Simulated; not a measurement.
## ZrSi$_{2}$: a jump of C

Method: DFT PBE, scalar-relativistic, plane waves, PAW. (420 eV cutoff, 4×3×4 k-mesh, Gaussian smearing of 0.10 eV, no spin polarisation)

Host crystal, relaxed:

```
CELL_PARAMETERS angstrom
1.85259 -7.39401 0.00000
1.85259 7.39401 0.00000
0.00000 0.00000 3.67907
ATOMIC_POSITIONS crystal
Zr 0.89467 0.10533 0.75000
Zr 0.10533 0.89467 0.25000
Si 0.55310 0.44690 0.75000
Si 0.44690 0.55310 0.25000
Si 0.25031 0.74969 0.75000
Si 0.74969 0.25031 0.25000
```

In a supercell of 24 host sites, interstitial C hops to an equivalent place, moving 2.34 Å between the relaxed ends. Climbing-image nudged elastic band at fixed cell with images 0 (start) to 6 (end), the path measured over all atoms, converged to 0.05 eV/Å; the order of the saddle wasn't checked, and the small cell leaves errors of about a tenth of an eV.

Supercell rows in host cell vectors: -2 -2 0; 0 -1 0; -1 -1 2. C was set at (0.031, 0.969, 0.688) of the host cell.

At the relaxed start C has 2 Si at 1.84 Å, 2 Zr at 2.17 Å, 1 Zr at 2.30 Å.

**Question.** What barrier does the band give, and what surrounds the atom at the top?

**Answer.** 1.77 eV at image 3, where C has 2 Zr at 2.08 Å, 2 Si at 2.18 Å, 2 Si at 2.19 Å, 2 Zr at 3.17 Å.

Cost: 1 run of about 41 core-minutes, on Oxide Virtual Turin-like Processor (Zen 5) (shared hosts).